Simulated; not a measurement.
Input and command of a calculation (plane waves; scalar-relativistic PAW potentials unless the input names others):

```yaml
crystal:
  lattice:
    - [2.9310023785, 0.0, 0.0]
    - [-1.4655011893, 2.5383225183, 0.0]
    - [0.0, 0.0, 7.7860785296]
  atoms:
    - { symbol: W, position: [0.3717161067, 0.6666666667, 0.75] }
    - { symbol: W, position: [0.6282838933, 0.3333333333, 0.25] }
    - { symbol: "N", position: [0.02461206, 0.0, 0.9096526723] }
    - { symbol: "N", position: [-0.02461206, 0.0, 0.0903473277] }
    - { symbol: "N", position: [-0.02461206, 0.0, 0.4096526723] }
    - { symbol: "N", position: [0.02461206, 0.0, 0.5903473277] }
basis:
  ecutwfc: 420
kpoints:
  mp_grid: { grid: [12, 12, 4] }
hamiltonian:
  xc: pbe
scf:
  occupations: { method: gaussian, width: 0.05 }
  max_iter: 60
output:
  forces: true
  eigenvalues: true
  stress: true
magnetization:
  spin_polarized: 2.5
```

```bash
dft run input.yaml --threads 2 --pin off --max-ram 5120MiB --backend cpu --events-out ev --progress --plain --runs-dir out
```

Problem. Will this input run?

Solution. The program refuses it, because of a value of the wrong type (magnetization.spin_polarized: not typed → 2.5). Without that key it is accepted.

Abridged log:
```
Error: YAML parse error: error: line 27 column 19: invalid boolean (strict mode expects true/false)
  --> <input>:27:19
   |
25 |   stress: true
26 | magnetization:
27 |   spin_polarized: 2.5
   |                   ^ invalid boolean (strict mode expects true/false)
```